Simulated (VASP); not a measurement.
# AlGaP2 (P-4m2) in VASP: further runs

One crystal, AlGaP2, is run at these levels: PBE; tasks: single point.

Everything below comes from runs of VASP 6.6.1. Logs are shortened: lines on timing, memory, paths and dates and some standing lists are left out, and cuts for length are marked.

### 1 The structure

It takes space group P-4m2 (No. 115, tetragonal). Conventional cell: a = 3.865 Å, b = 3.865 Å, c = 5.456 Å, α = 90.00°, β = 90.00°, γ = 90.00°. Ga (site symmetry -4m2) has 4 P at 2.37 Å as nearest neighbours. P (site symmetry 2mm) has 2 Al at 2.36 Å and 2 Ga at 2.37 Å as nearest neighbours. Al (site symmetry -4m2) has 4 P at 2.36 Å as nearest neighbours.

The cell comes from a database or a generator and needn't be the stable form of this composition.

### 2 Single point, PBE

Contents of INCAR:

```
SYSTEM = AlGaP2
PREC = Accurate
ENCUT = 500
EDIFF = 1E-7
ISMEAR = 0
SIGMA = 0.02
LREAL = .FALSE.
LASPH = .TRUE.
NELM = 80
ALGO = Normal
ISIF = 2
LWAVE = .FALSE.
LCHARG = .TRUE.
GGA = PE
LELF = .TRUE.
LVHAR = .TRUE.
NBANDS = 21
```

Contents of KPOINTS:

```
Automatic mesh
0
G
  3 3 3
  0 0 0
```

Contents of POSCAR:

```
AlGaP2
1.0
    3.8654923400      0.0000000000      0.0000000000
    0.0000000000      3.8654923400      0.0000000000
    0.0000000000      0.0000000000      5.4556078100
Ga P Al
1 2 1
Direct
    0.0000000000      0.0000000000      0.0000000000
    0.5000000000      0.0000000000      0.7496088000
    0.0000000000      0.5000000000      0.2503912000
    0.5000000000      0.5000000000      0.5000000000
```

Potentials or basis: VASP PAW PBE potentials, release 64 (Ga_d_GW, P_GW, Al_GW).

Launch:

```sh
$ cat potpaw_PBE.64/Ga_d_GW/POTCAR potpaw_PBE.64/P_GW/POTCAR potpaw_PBE.64/Al_GW/POTCAR > POTCAR
$ mpirun -np 1 vasp_std > vasp.out
```

OUTCAR:

```text
SYSTEM = AlGaP2
   PREC = Accurate
   ENCUT = 500
   EDIFF = 1E-7
   ISMEAR = 0
   LREAL = .FALSE.
   LASPH = .TRUE.
   NELM = 80
   ISIF = 2
   GGA = PE

 ion  position               nearest neighbor table
   1  0.000  0.000  0.000-   2 2.37   3 2.37   3 2.37   2 2.37
   2  0.500  0.000  0.750-   4 2.36   4 2.36   1 2.37   1 2.37
   3  0.000  0.500  0.250-   4 2.36   4 2.36   1 2.37   1 2.37
   4  0.500  0.500  0.500-   2 2.36   3 2.36   2 2.36   3 2.36

  LATTYP: Found a simple tetragonal cell.
 ALAT       =     3.8654923400
 C/A-ratio  =     1.4113616922

  Lattice vectors:

 A1 = (   3.8654923400,   0.0000000000,   0.0000000000)
 A2 = (   0.0000000000,   3.8654923400,   0.0000000000)
 A3 = (   0.0000000000,   0.0000000000,   5.4556078100)

Analysis of symmetry for initial positions (statically):
=====================================================================
 Subroutine PRICEL returns:
 Original cell was already a primitive cell.

 Routine SETGRP: Setting up the symmetry group for a
 simple tetragonal supercell.

 Subroutine GETGRP returns: Found  8 space group operations
 (whereof  8 operations were pure point group operations)
 out of a pool of 16 trial point group operations.

The static configuration has the point symmetry D_2d.

Analysis of symmetry for dynamics (positions and initial velocities):
=====================================================================
 Subroutine PRICEL returns:
 Original cell was already a primitive cell.

 Routine SETGRP: Setting up the symmetry group for a
 simple tetragonal supercell.

 Subroutine GETGRP returns: Found  8 space group operations
 (whereof  8 operations were pure point group operations)
 out of a pool of 16 trial point group operations.

The dynamic configuration has the point symmetry D_2d.

 Subroutine INISYM returns: Found  8 space group operations
 (whereof  8 operations are pure point group operations),
 and found     1 'primitive' translations

----------------------------------------------------------------------------------------

                                     Primitive cell

  volume of cell :      81.5179

  direct lattice vectors                    reciprocal lattice vectors
     3.865492340  0.000000000  0.000000000     0.258699258  0.000000000  0.000000000
     0.000000000  3.865492340  0.000000000     0.000000000  0.258699258  0.000000000
     0.000000000  0.000000000  5.455607810     0.000000000  0.000000000  0.183297633

  length of vectors
     3.865492340  3.865492340  5.455607810     0.258699258  0.258699258  0.183297633

  position of ions in fractional coordinates (direct lattice)
     0.000000000  0.000000000  0.000000000
     0.500000000  0.000000000  0.749608800
     0.000000000  0.500000000  0.250391200
     0.500000000  0.500000000  0.500000000

  ion indices of the primitive-cell ions
   primitive index   ion index
                 1           1
                 2           2
                 3           3
                 4           4

----------------------------------------------------------------------------------------

 KPOINTS: Automatic mesh

Automatic generation of k-mesh.
 Grid dimensions read from file:
 generate k-points for:    3    3    3

 Generating k-lattice:

  Cartesian coordinates                     Fractional coordinates (reciprocal lattice)
     0.086233086  0.000000000  0.000000000     0.333333333  0.000000000  0.000000000
     0.000000000  0.086233086  0.000000000     0.000000000  0.333333333  0.000000000
     0.000000000  0.000000000  0.061099211     0.000000000  0.000000000  0.333333333

  Length of vectors
     0.086233086  0.086233086  0.061099211

  Shift w.r.t. Gamma in fractional coordinates (k-lattice)
     0.000000000  0.000000000  0.000000000

 Subroutine IBZKPT returns following result:
 ===========================================

 Found      6 irreducible k-points:

 Following reciprocal coordinates:
            Coordinates               Weight
  0.000000  0.000000  0.000000      1.000000
  0.333333  0.000000  0.000000      4.000000
  0.333333  0.333333  0.000000      4.000000
  0.000000  0.000000  0.333333      2.000000
  0.333333  0.000000  0.333333      8.000000
  0.333333  0.333333  0.333333      8.000000
   k-points           NKPTS =      6   k-points in BZ     NKDIM =      6   number of bands    NBANDS=     21
   number of dos      NEDOS =    301   number of ions     NIONS =      4
   total plane-waves  NPLWV =  31360
   dimension x,y,z NGX =    28 NGY =   28 NGZ =   40
   dimension x,y,z NGXF=    56 NGYF=   56 NGZF=   80
   ions per type =               1   2   1
   NGX,Y,Z   is equivalent  to a cutoff of  12.04, 12.04, 12.19 a.u.
   NGXF,Y,Z  is equivalent  to a cutoff of  24.08, 24.08, 24.38 a.u.
 SYSTEM =  AlGaP2
   PREC   = accura    normal or accurate (medium, high low for compatibility)
   ISTART =      0    job   : 0-new  1-cont  2-samecut
   ICHARG =      2    charge: 1-file 2-atom 10-const
   ISPIN  =      1    spin polarized calculation?
   LNONCOLLINEAR =      F non collinear calculations
   LSORBIT =      F    spin-orbit coupling
   LASPH  =      T    aspherical Exc in radial PAW
   ENCUT  =  500.0 eV  36.75 Ry    6.06 a.u.   7.05  7.05  9.95*2*pi/ulx,y,z
   NELM   =     80;   NELMIN=  2; NELMDL= -5     # of ELM steps
   EDIFF  = 0.1E-06   stopping-criterion for ELM
   LREAL  =      F    real-space projection
   EDIFFG = 0.1E-05   stopping-criterion for IOM
   NSW    =      0    number of steps for IOM
   IBRION =     -1    ionic relax: 0-MD 1-quasi-New 2-CG
   NFREE  =      0    steps in history (QN), initial steepest desc. (CG)
   ISIF   =      2    stress and relaxation
   ISYM   =      2    0-nonsym 1-usesym 2-fastsym
   POTIM  = 0.5000    time-step for ionic-motion
   TEBEG  =    0.0;   TEEND  =   0.0 temperature during run
   PSTRESS=    0.0 pullay stress
   NELECT =      26.0000    total number of electrons
   NUPDOWN=      -1.0000    fix difference up-down
   EMIN   =  10.00;   EMAX   =-10.00  energy-range for DOS
   EFERMI =   0.00;   METHOD = LEGACY
   ISMEAR =     0;   SIGMA  =   0.02  broadening in eV -4-tet -1-fermi 0-gaus
   EFERMI_NEDOS =   21; number of points for ismear=-14 and -15
   IALGO  =     38    algorithm
   IMIX   =      4    mixing-type and parameters
     AMIX     =   0.40;   BMIX     =  1.00
     AMIX_MAG =   1.60;   BMIX_MAG =  1.00
  volume/ion in A,a.u.               =      20.38       137.53
  Fermi-wavevector in a.u.,A,eV,Ry     =   1.118532  2.113719 17.022433  1.251113
  Thomas-Fermi vector in A             =   2.255164
   LORBIT       =      0    0 simple, 1 ext, 2 COOP (PROOUT), +10 PAW based schemes
   GGA     = PE    functional components
   LHFCALC =     F    Hartree Fock is set to
   AEXX    =    0.0000 exact exchange contribution
   IVDW    =     0    specifies the selected vdW correction
   LEPSILON=     F    determine dielectric tensor
   LRPA    =     F    only Hartree local field effects (RPA)
 non-spin polarized calculation
 Gauss-broadening in eV      SIGMA  =   0.02
  energy-cutoff  :      500.00
  volume of cell :       81.52
 maximum number of plane-waves:      2074
   NGX = 15   NGY = 15   NGZ = 19

 number of electron      26.0000009 magnetization

 Free energy of the ion-electron system (eV)
  ---------------------------------------------------
  ext. energy  EPLUGINS =         0.00000000
  ---------------------------------------------------
  free energy    TOTEN  =       -19.16386278 eV

  energy without entropy =      -19.16386278  energy(sigma->0) =      -19.16386278

 E-fermi :   4.2332     XC(G=0):  -9.5561

 val. band max:        4.1100845556   @ k =   0.0000   0.0000   0.0000
 cond. band min:       5.7658355413   @ k =   0.0000   0.0000   0.0000
 fundamental gap:      1.6557509857
 Fermi energy:         4.2331691038

 k-point     1 :       0.0000    0.0000    0.0000
  band No.  band energies     occupation
      1     -10.3192      2.00000
      2     -10.2427      2.00000
      3     -10.2427      2.00000
      4     -10.2001      2.00000
      5     -10.1554      2.00000
      6      -7.8761      2.00000
[... 13 lines left out ...]
     20      13.2208      0.00000
     21      13.3790      0.00000

 k-point     2 :       0.3333    0.0000    0.0000
  band No.  band energies     occupation
      1     -10.3053      2.00000
      2     -10.2688      2.00000
      3     -10.2408      2.00000
      4     -10.1875      2.00000
      5     -10.1651      2.00000
      6      -7.0351      2.00000
[... 13 lines left out ...]
     20      11.3263      0.00000
     21      11.6834      0.00000

 k-point     3 :       0.3333    0.3333    0.0000
  band No.  band energies     occupation
      1     -10.2981      2.00000
      2     -10.2872      2.00000
      3     -10.2201      2.00000
      4     -10.1815      2.00000
      5     -10.1775      2.00000
      6      -6.2524      2.00000
[... 13 lines left out ...]
     20      12.4112      0.00000
     21      12.4460      0.00000

 k-point     4 :       0.0000    0.0000    0.3333
  band No.  band energies     occupation
      1     -10.3225      2.00000
      2     -10.2430      2.00000
      3     -10.2430      2.00000
      4     -10.1989      2.00000
      5     -10.1553      2.00000
      6      -7.4557      2.00000
[... 13 lines left out ...]
     20      11.4482      0.00000
     21      12.4291      0.00000

 k-point     5 :       0.3333    0.0000    0.3333
  band No.  band energies     occupation
      1     -10.3090      2.00000
      2     -10.2689      2.00000
      3     -10.2413      2.00000
      4     -10.1860      2.00000
      5     -10.1651      2.00000
      6      -6.7018      2.00000
[... 13 lines left out ...]
     20      11.3577      0.00000
     21      11.8752      0.00000

 k-point     6 :       0.3333    0.3333    0.3333
  band No.  band energies     occupation
      1     -10.3011      2.00000
      2     -10.2883      2.00000
      3     -10.2202      2.00000
      4     -10.1804      2.00000
      5     -10.1772      2.00000
      6      -5.9888      2.00000
[... 13 lines left out ...]
     20      11.6936      0.00000
     21      12.2560      0.00000

------------------------ aborting loop because EDIFF is reached ----------------------------------------

  FORCE on cell =-STRESS in cart. coord.  units (eV):
  Direction    XX          YY          ZZ          XY          YZ          ZX
  --------------------------------------------------------------------------------------
  -------------------------------------------------------------------------------------
  Total        1.6196381      1.6196381      0.4111364      0.0000000      0.0000000      0.0000000
  in kB       31.8328690     31.8328690      8.0806019      0.0000000      0.0000000      0.0000000
  external PRESSURE =      23.9154466 kB  Pullay stress =       0.0000000 kB

 VOLUME and BASIS-vectors are now :
 -----------------------------------------------------------------------------
  energy-cutoff  :      500.00
  volume of cell :       81.52
      direct lattice vectors                 reciprocal lattice vectors
     3.865492340  0.000000000  0.000000000     0.258699258  0.000000000  0.000000000
     0.000000000  3.865492340  0.000000000     0.000000000  0.258699258  0.000000000
     0.000000000  0.000000000  5.455607810     0.000000000  0.000000000  0.183297633

 POSITION                                       TOTAL-FORCE (eV/Angst)
 -----------------------------------------------------------------------------------
      0.00000      0.00000      0.00000        -0.000000      0.000000      0.000000
      1.93275      0.00000      4.08957         0.000000     -0.000000     -0.142575
      0.00000      1.93275      1.36604         0.000000     -0.000000      0.142575
      1.93275      1.93275      2.72780         0.000000      0.000000      0.000000
 -----------------------------------------------------------------------------------
    total drift:                               -0.000000     -0.000000     -0.000000

  FREE ENERGIE OF THE ION-ELECTRON SYSTEM (eV)
  ---------------------------------------------------
  free  energy   TOTEN  =       -19.1638627824 eV

  energy  without entropy=      -19.1638627824  energy(sigma->0) =      -19.16386278
```

Wall time 14 s (1 thread of Intel Xeon Platinum 8488C (Sapphire Rapids), shared host); peak memory 0.18 GiB.

What came out:

* Free energy: -19.1639 eV
* Pressure: 2.4 GPa
* Largest force: 0.143 eV/Å
* Band gap on the k mesh: 1.66 eV, direct

Forces on the atoms (eV/Å):
```
Ga   0.000  0.000  0.000
P    0.000  0.000 -0.143
P    0.000  0.000  0.143
Al   0.000  0.000  0.000
```

Stress tensor (GPa, compression positive):
```
3.18 0.00 0.00
0.00 3.18 0.00
0.00 0.00 0.81
```

Caveat: the k mesh is coarse (spacing up to 0.54 Å⁻¹), so the values aren't converged; the cutoff is under 1.25 times the usual one of these potentials, so pressure, stress and relaxed cells hold a basis-set (Pulay) error; an odd mesh through Γ misses points on the zone boundary, where band edges often lie. Expect the measured gap to be larger: semilocal functionals such as PBE lack the derivative discontinuity.

### 3 Single point, PBE

Contents of INCAR:

```
PREC = Accurate
ENCUT = 500
EDIFF = 1E-6
ISMEAR = 0
SIGMA = 0.02
LREAL = F
LASPH = T
NELM = 100
ALGO = Normal
ISIF = 2
LWAVE = F
LCHARG = T
GGA = PE
LELF = T
LVHAR = T
```

Contents of KPOINTS:

```
regular mesh
0
Gamma
  3 3 2
```

POSCAR is that of step 2.

Potentials or basis: VASP PAW PBE potentials, release 64 (Ga_d_GW, P_GW, Al_GW).

Launch:

```sh
$ cat potpaw_PBE.64/Ga_d_GW/POTCAR potpaw_PBE.64/P_GW/POTCAR potpaw_PBE.64/Al_GW/POTCAR > POTCAR
$ mpirun -np 1 vasp_std > vasp.out
```

Wall time 8.8 s (1 thread of Intel Xeon Platinum 8488C (Sapphire Rapids), shared host); peak memory 0.17 GiB.

The run converged. Its results:

- Free energy: -19.1817 eV
- Pressure: 2.4 GPa
- Largest force: 0.150 eV/Å
- Band gap on the k mesh: 1.66 eV, direct

Forces on the atoms (eV/Å):
```
Ga   0.000  0.000  0.000
P    0.000  0.000 -0.150
P    0.000  0.000  0.150
Al   0.000  0.000  0.000
```

Stress tensor (GPa, compression positive):
```
3.30 0.00 0.00
0.00 3.30 0.00
0.00 0.00 0.54
```

Levels at points of the mesh, in eV from the valence-band top:
```csv
k point,band 10,band 11,band 12,band 13,band 14,band 15,band 16,band 17
"(0.00, 0.00, 0.00)",-2.40,-0.05,0.00,0.00,1.66,1.84,2.82,4.20
"(0.00, 0.00, 0.50)",-1.61,-1.61,-1.35,-1.35,2.28,2.66,3.89,3.93
```

Caveat: the k mesh is coarse (spacing up to 0.58 Å⁻¹), so the values aren't converged; the cutoff is under 1.25 times the usual one of these potentials, so pressure, stress and relaxed cells hold a basis-set (Pulay) error; an odd mesh through Γ misses points on the zone boundary, where band edges often lie.

### 4 Single point, PBE

Contents of INCAR:

```
PREC = Accurate
ENCUT = 450
EDIFF = 1E-6
ISMEAR = 0
SIGMA = 0.02
LREAL = False
LASPH = True
NELM = 60
ALGO = Fast
ISIF = 2
LWAVE = False
LCHARG = False
GGA = PE
NBANDS = 21
```

KPOINTS is that of step 3.

POSCAR is that of step 3.

Potentials or basis: VASP PAW PBE potentials, release 64 (Ga_d_GW, P_GW, Al_GW).

Launch:

```sh
$ cat potpaw_PBE.64/Ga_d_GW/POTCAR potpaw_PBE.64/P_GW/POTCAR potpaw_PBE.64/Al_GW/POTCAR > POTCAR
$ mpirun -np 1 vasp_std > vasp.out
```

OUTCAR:

```text
PREC = Accurate
   ENCUT = 450
   EDIFF = 1E-6
   ISMEAR = 0
   LREAL = False
   LASPH = True
   NELM = 60
   ISIF = 2
   GGA = PE

 ion  position               nearest neighbor table
   1  0.000  0.000  0.000-   2 2.37   3 2.37   3 2.37   2 2.37
   2  0.500  0.000  0.750-   4 2.36   4 2.36   1 2.37   1 2.37
   3  0.000  0.500  0.250-   4 2.36   4 2.36   1 2.37   1 2.37
   4  0.500  0.500  0.500-   2 2.36   3 2.36   2 2.36   3 2.36

  LATTYP: Found a simple tetragonal cell.
[... 324 lines left out ...]
  FORCE on cell =-STRESS in cart. coord.  units (eV):
  Direction    XX          YY          ZZ          XY          YZ          ZX
  --------------------------------------------------------------------------------------
  -------------------------------------------------------------------------------------
  Total        2.2884616      2.2884616      0.8872743      0.0000000      0.0000000      0.0000000
  in kB       44.9781337     44.9781337     17.4387650      0.0000000      0.0000000      0.0000000
  external PRESSURE =      35.7983442 kB  Pullay stress =       0.0000000 kB

 VOLUME and BASIS-vectors are now :
 -----------------------------------------------------------------------------
  energy-cutoff  :      450.00
  volume of cell :       81.52
      direct lattice vectors                 reciprocal lattice vectors
     3.865492340  0.000000000  0.000000000     0.258699258  0.000000000  0.000000000
     0.000000000  3.865492340  0.000000000     0.000000000  0.258699258  0.000000000
     0.000000000  0.000000000  5.455607810     0.000000000  0.000000000  0.183297633

 POSITION                                       TOTAL-FORCE (eV/Angst)
 -----------------------------------------------------------------------------------
      0.00000      0.00000      0.00000        -0.000000     -0.000000      0.000000
      1.93275      0.00000      4.08957         0.000000      0.000000     -0.150966
      0.00000      1.93275      1.36604         0.000000      0.000000      0.150966
      1.93275      1.93275      2.72780         0.000000      0.000000      0.000000
 -----------------------------------------------------------------------------------
    total drift:                               -0.000000     -0.000000     -0.000000

  FREE ENERGIE OF THE ION-ELECTRON SYSTEM (eV)
  ---------------------------------------------------
  free  energy   TOTEN  =       -19.1826278693 eV

  energy  without entropy=      -19.1826278693  energy(sigma->0) =      -19.18262787
```

Wall time 10 s (1 thread of Intel Xeon 6975P-C (Granite Rapids), shared host); peak memory 0.17 GiB.

What came out:

```
Free energy            : -19.1826 eV
Largest force          : 0.151 eV/Å
Band gap on the k mesh : 1.66 eV, direct
```

Forces in eV/Å, atoms in the order of the input:
```
Ga   0.000  0.000  0.000
P    0.000  0.000 -0.151
P    0.000  0.000  0.151
Al   0.000  0.000  0.000
```

Levels at points of the mesh, in eV from the valence-band top:
| k point | band 11 | band 12 | band 13 | band 14 | band 15 | band 16 |
| --- | --- | --- | --- | --- | --- | --- |
| (0.00, 0.00, 0.00) | -0.05 | 0.00 | 0.00 | 1.66 | 1.84 | 2.82 |
| (0.00, 0.00, 0.50) | -1.61 | -1.35 | -1.35 | 2.28 | 2.66 | 3.89 |

Caveat: the k mesh is coarse (spacing up to 0.58 Å⁻¹), so the values aren't converged; the cutoff is under 1.25 times the usual one of these potentials, so pressure, stress and relaxed cells hold a basis-set (Pulay) error; an odd mesh through Γ misses points on the zone boundary, where band edges often lie.

### 5 For comparison

An earlier run on the cell as given: functional PBE; potentials or basis VASP PAW PBE potentials, release 64 (Ga_d, P, Al); cutoff 520 eV; k mesh 7 × 7 × 5; occupations fermi-dirac, width 0.05 eV; no spin polarisation.

- Pressure: 2.0 GPa
- Largest force: 0.057 eV/Å
- Band gap on the k mesh: 1.63 eV, indirect (least direct gap 1.69 eV)

### 6 Summary

| potentials or basis | k mesh | cutoff (eV) | smearing | mesh quality | gap on the mesh (eV) | pressure (GPa) | largest force (eV/Å) |
| --- | --- | --- | --- | --- | --- | --- | --- |
| VASP PAW PBE potentials, release 64 (Ga_d_GW, P_GW, Al_GW) | 3 × 3 × 3 | 500 | gaussian 0.02 eV | coarse | 1.66 | 2.4 | 0.14 |
| VASP PAW PBE potentials, release 64 (Ga_d_GW, P_GW, Al_GW) | 3 × 3 × 2 | 500 | gaussian 0.02 eV | coarse | 1.66 | 2.4 | 0.15 |
| VASP PAW PBE potentials, release 64 (Ga_d_GW, P_GW, Al_GW) | 3 × 3 × 2 | 450 | gaussian 0.02 eV | coarse | 1.66 | - | 0.15 |
| VASP PAW PBE potentials, release 64 (Ga_d, P, Al) | 7 × 7 × 5 | 520 | fermi-dirac 0.05 eV | not flagged | 1.63 | 2.0 | 0.06 |

Alike in all rows: task single point; level PBE; no spin polarisation; cell as given.

Caveats: some runs use coarse meshes; an odd mesh through Γ misses points on the zone boundary, where band edges often lie; the cutoff is under 1.25 times the usual one of these potentials, so pressure, stress and relaxed cells hold a basis-set (Pulay) error (some runs).

Total energies depend on the potentials used, so only differences within one code and one set of settings carry meaning.
